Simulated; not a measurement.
Debugging a convergence test of the plane-wave cutoff of ZnAg, space group Pm-3m (unnamed code through its Python package).

The script reads `POSCAR_znag`:
```text
ZnAg
1.0
   3.15600000    0.00000000    0.00000000
   0.00000000    3.15600000    0.00000000
   0.00000000    0.00000000    3.15600000
Zn Ag
1 1
Direct
   0.50000000    0.50000000    0.50000000
   0.00000000    0.00000000    0.00000000
```

`znag.py`
```python
import dft as az
from ase.io import read
import matplotlib.pyplot as plt


def main() -> None:
    atoms = read('POSCAR_znag', format='poscar')
    structure = az.Crystal.from_ase(atoms)

    base = (
        structure.calculation()
        .occupations('fermi_dirac', width=0.15)
        .functional('r2scan')
        .kpoints(7)
        .forces()
        .stress()
    )

    rows = []
    for value in [250, 350, 450, 550]:
        summary = base.basis(value).run(threads=1).report
        rows.append((value, summary['free_energy_ev'] / len(summary['lattice']['sites']), summary['n_iterations'], sum(summary['stress_gpa'][i][i] for i in range(3)) / 3, max(abs(f) for row in summary['forces_ev_ang'] for f in row), summary['n_pw']))

    print(' cutoff (eV)   F/atom (eV)    iterations       P (GPa)  max component (eV/A)   plane waves')
    for row in rows:
        print(f'{str(row[0]):>12s}  {row[1]:12.5f}  {row[2]:12d}  {row[3]:12.3f}  {row[4]:20.4f}  {row[5]:12d}')

    for row in rows[:-1]:
        shift = 1000 * (row[1] - rows[-1][1])
        print(f'{row[0]}: {shift:+.2f} meV/atom' + ('  (within 2 meV)' if abs(shift) < 2 else ''))
    plt.figure(figsize=(4.5, 3))
    plt.plot([str(row[0]) for row in rows], [1000 * (row[1] - rows[-1][1]) for row in rows], 'o-')
    plt.xlabel('cutoff (eV)')
    plt.ylabel('F - F(last) (meV/atom)')
    plt.tight_layout()
    plt.savefig('ecut.png', dpi=100)


if __name__ == '__main__':
    main()
```

`python znag.py` gives:
```text
Traceback (most recent call last):
  File "znag.py", line 40, in <module>
    main()
    ~~~~^^
  File "znag.py", line 7, in main
    atoms = read('POSCAR_znag', format='poscar')
  ...
ase.io.formats.UnknownFileTypeError: poscar
```
(Library frames cut from the traceback.)

Find the fault and give the corrected script.

The fault: the file is read under the wrong format. Mended:

```diff
--- before
+++ after
@@ -6,3 +6,3 @@
 def main() -> None:
-    atoms = read('POSCAR_znag', format='poscar')
+    atoms = read('POSCAR_znag', format='vasp')
     structure = az.Crystal.from_ase(atoms)
```

The mended script runs so:

```console
$ python znag.py
DeckWarning: basis.ecutwfc = 250 eV is below the records' recommended 500 eV, and the density's cutoff is lower with it unless basis.ecutrho_ratio is high enough to keep the records' density cutoff: compare with a run at a higher cutoff
DeckWarning: basis.ecutwfc = 350 eV is below the records' recommended 500 eV, and the density's cutoff is lower with it unless basis.ecutrho_ratio is high enough to keep the records' density cutoff: compare with a run at a higher cutoff
DeckWarning: basis.ecutwfc = 450 eV is below the records' recommended 500 eV, and the density's cutoff is lower with it unless basis.ecutrho_ratio is high enough to keep the records' density cutoff: compare with a run at a higher cutoff
 cutoff (eV)   F/atom (eV)    iterations       P (GPa)  max component (eV/A)   plane waves
         250   -5463.62248             8         1.052                0.0000           257
         350   -5464.84484             7        -1.591                0.0000           461
         450   -5464.85325             7        -1.666                0.0000           691
         550   -5464.85596             7        -1.642                0.0000           925
250: +1233.48 meV/atom
350: +11.12 meV/atom
450: +2.71 meV/atom
```
(Warnings from the package without file and line.)

Reading the output:
- The mesh is modest for a metal, so energies can be off by several to tens of meV an atom and pressures by half a GPa or more; differences at equal mesh fare better.
- The smearing is wide enough that free energy and stress hold a thermal part of the electrons.
- Forces vanish by symmetry here and test nothing.
- Pressure is positive in compression.
- The structure is a deposited one; some such entries were measured under pressure or heat, so a shift against it needn't be the functional's error alone.
- Shifts are counted from the last row, which is itself no proven limit.
- Hardware and time: 7.9 s on 1 thread of Arm Neoverse V2, on a shared host, peak memory 0.52 GiB.
